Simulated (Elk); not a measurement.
## Deep levels in YIn$_{3}$

```yaml
crystal:
  lattice:
    - [4.62564, 0.00000, 0.00000]
    - [0.00000, 4.62564, 0.00000]
    - [0.00000, 0.00000, 4.62564]
  atoms:
    - { symbol: Y, position: [0.00000, 0.00000, 0.00000] }
    - { symbol: In, position: [0.00000, 0.50000, 0.50000] }
    - { symbol: In, position: [0.50000, 0.50000, 0.00000] }
    - { symbol: In, position: [0.50000, 0.00000, 0.50000] }
```

Atom numbers follow the list: Y1, In2, In3, In4.

Conventional cell: a = 4.626 Å, b = 4.626 Å, c = 4.626 Å, α = 90.00°, β = 90.00°, γ = 90.00°. Around Y (atom 1) lie 12 In at 3.27 Å. In (atom 2) has 4 Y at 3.27 Å and 8 In at 3.27 Å as nearest neighbours.

Structure from Materials Project entry mp-20131 (possibly hypothetical), not relaxed further.

Theory: DFT, PBE, all-electron APW+lo, Dirac cores, scalar-relativistic bands in Elk 11.2.3 with local patches.

Sampling and basis: a Γ-centred 6×6×6 k mesh, Fermi–Dirac smearing of 0.0816 eV, R·Kmax = 8 on the mean sphere radius, lmax = 10, no spin polarisation; no run of a second program bears this one out, and levels, gaps and moments can depend on Elk's basis and start.

Levels are Kohn–Sham eigenvalues in eV below the Fermi level. Cores are solved by the Dirac equation on point nuclei, without Breit or QED terms; the bands are scalar-relativistic. These are initial-state values: measured binding energies are usually larger (except deep s levels of the heaviest atoms), while splittings and shifts carry over better.

Y1 (sphere radius 2.60 bohr, 36.82 e inside): 1s 16855.3, 2s 2305.0, 2p1/2 2103.6, 2p3/2 2026.8, 3s 363.58, 3p1/2 289.50, 3p3/2 277.51, 3d3/2 147.19, 3d5/2 145.05

(1) List the core levels of In2.

(2) What are the spin–orbit splittings of the core shells of Y1?

## Answers

(1) 1s 27733.2, 2s 4148.0, 2p1/2 3867.8, 2p3/2 3657.0, 3s 783.84, 3p1/2 670.82, 3p3/2 632.73, 3d3/2 432.91, 3d5/2 425.11, 4s 115.43.

(2) 2p 76.8 eV, 3p 12.0 eV, 3d 2.1 eV.

The Elk run behind this (4 atoms in its input) took 87 s (wall time) on one thread (processor not recorded).
